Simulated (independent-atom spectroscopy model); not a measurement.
Calculated for a thin film: kinematic factor at the mean atomic weight, Rutherford cross section in the laboratory frame with L'Ecuyer screening, area = atoms × cross section. Energy loss, isotope splitting and nuclear resonances are left out, resolution is ideal, and atoms about as light as the ion give no peak. Conditions: 2.3 MeV ⁴He ions, scattering angle 165°.

Q: Which composition gives this spectrum?

```
energy (keV)  relative intensity
        1726                 4.0
        2123               100.0
```

In this model the signal per atom, relative to the largest, is 0.100 for the peak at 1726, 1.00 for the peak at 2123.

A. MnAu₄
B. Mn₂Au₅
C. Mn₂Au
D. Mn₂Au₃

A: B. Assignments: 1726 Mn, 2123 Au. Intensity over signal per atom gives Mn 4.0/0.100 ≈ 40, Au 100.0/1.00 ≈ 100, in the ratio 2 : 5.
